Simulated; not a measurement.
**What moves the pressure of EuN?**

```yaml
crystal:
  lattice:
    - [0.00000, 2.53470, 2.53470]
    - [2.53470, 0.00000, 2.53470]
    - [2.53470, 2.53470, 0.00000]
  atoms:
    - { symbol: Eu, position: [0.00000, 0.00000, 0.00000] }
    - { symbol: N, position: [0.50000, 0.50000, 0.50000] }
```

Atom numbers follow the list: Eu1, N2.

The cell is the one relaxed in the Materials Project (mp-20340), not relaxed further here; entries there can be hypothetical.

Where the f shell is localised, expect the real compound to differ from this run without U.

The magnetic state is the one reached from the start moments; no search over orders was made, so it needn't be the ground state.

Level of theory: DFT, PBE, all-electron LAPW, scalar-relativistic.

Settings: a Γ-centred 11×11×11 k mesh, Fermi–Dirac smearing of 0.08 eV, basis error target 0.5 meV/atom, spin-polarised from start moments Eu1 7, N2 -1 μB.

Spin–orbit coupling is off unless a change turns it on.

In this reference run the pressure is -1.7 GPa (positive in compression). Each change below is made alone, on the same k mesh, with fractional coordinates held unless an atom is moved; x, y and z are the Cartesian axes.

Q: One change shifts the pressure by -2.1 GPa. Which?
A. z strained by -1.5 % at fixed volume
B. volume scaled by 0.98
C. atom 1 (Eu) moved by (0.1414, 0.1414, 0.0000) Å
D. volume scaled by 1.02

A: D. The others give: z strained by -1.5 % at fixed volume, +0.1 GPa; atom 1 (Eu) moved by (0.1414, 0.1414, 0.0000) Å, +0.8 GPa; volume scaled by 0.98, +2.3 GPa.

Timing: 5 timed runs behind this (inputs of 2 atoms) took 39 s to 2.5 min of wall time each (median 52 s), on one thread (processor not recorded). Launch command of the longest: `dft run input.yaml --threads 1 --pin off --max-ram 3072MiB --backend cpu --events-out ev --progress --plain --runs-dir out`. The program was a development build.
